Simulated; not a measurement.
WTe2: how the free axis answers a strain

WTe2, P6_3/mmc, a = 3.500 Å, c = 13.743 Å. This isn't the usual stable structure of the compound. The program: PBE+D3(BJ), PAW, 420 eV, Γ-centred 9×9×2 mesh on 6 atoms, Gaussian smearing 0.02 eV; no spin polarisation. Series: biaxial strain in the a-b plane, c and atoms relaxed; x is the strain in per cent. y is the change of c in per cent of 13.743 Å.

```tsv
x (%)	y (%)
-4.5	?
-3.0	1.34
-1.5	0.65
0.0	0.00
1.5	-0.68
3.0	-1.28
4.5	-1.92
```

Fit y = c1 x + c2 x² to the other rows, say what c1 measures, and predict the missing y.

Least squares on the rows shown. y = −0.4382 x + 0.002619 x². With no stress along c, c1 = −2C13/C33 = -0.438. At x = -4.5 the fit asked for gives 2.02 %. The run gave 2.07 %, so the fit is 0.05 % too low, 1.3 % of the span of the series, against an rms of 0.01 % on the fitted rows. The row lies outside the fitted range. With a term in x³ added, a fit to the same known rows predicts 2.02 %, no real gain.

In 2 of the 7 runs an atom lies near a switch of its D3 coefficient C6 between reference coordination numbers, so the dispersion energy changes steeply there and can bend the curve. Spin–orbit coupling is left out, which can shift energies with elements as heavy as these.

Time and hardware: 14 of the runs behind this (inputs of 6 atoms) needed 8.8 to 59 s of wall time each (median 37 s), on one thread of Intel Xeon Platinum 8375C (Ice Lake). For example: PBE+D3(BJ) single point, 8.8 s; PBE+D3(BJ) cell relaxation (6 runs), 42 to 59 s each. This isn't a like-for-like benchmark. The hosts were shared, and the program was a development build.
